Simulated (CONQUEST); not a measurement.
Al:

```
CELL_PARAMETERS angstrom
2.86351 0.00000 0.00000
0.00000 2.86351 0.00000
0.00000 0.00000 4.04961
ATOMIC_POSITIONS crystal
Al 0.00000 0.00000 0.00000
Al 0.50000 0.50000 0.50000
```

```yaml
Program: CONQUEST 1.3
Task: single point
Functional: PBE
Potentials_or_basis: PseudoDojo NC PBE, SZP, grid cutoff 120 Ha
k_mesh: 9 × 9 × 7
Occupations: fermi-dirac, width 0.05 eV
Spin: no spin polarisation
```

On this cell: pressure 6.7 GPa; largest force zero by symmetry; band gap on the k mesh none (metal or under the smearing width).

The same run follows on a disturbed copy (atoms of the box moved at random, drawn with an rms of 0.05 Å):

```
Al
1.0
     2.86351    0.00000    0.00000
     0.00000    2.86351    0.00000
     0.00000    0.00000    4.04961
Al
2
Direct
  0.99694 0.01424 0.97987
  0.51174 0.49186 0.50051
```

Question: What changes?

Answer: The energy (extrapolated to zero smearing) moves by +16.0 meV/atom; pressure 7.3 GPa; largest force 0.627 eV/Å; band gap on the k mesh none (metal or under the smearing width).

Forces in eV/Å, atoms in the order of the input:
```
Al   0.107 -0.158  0.595
Al  -0.107  0.160 -0.597
```

Caveats: the atomic basis is small; the basis of atomic orbitals isn't converged, which shifts pressures, moduli and gaps; the run breaks the cell's symmetry a little (some runs).

Cost: of two timed runs behind this (PBE single point), the shorter needed 21 s of wall time and the longer 29 s, on one thread of Intel Xeon Platinum 8488C (Sapphire Rapids). Launch command: `Conquest`. The hosts were shared, so the times are rough.
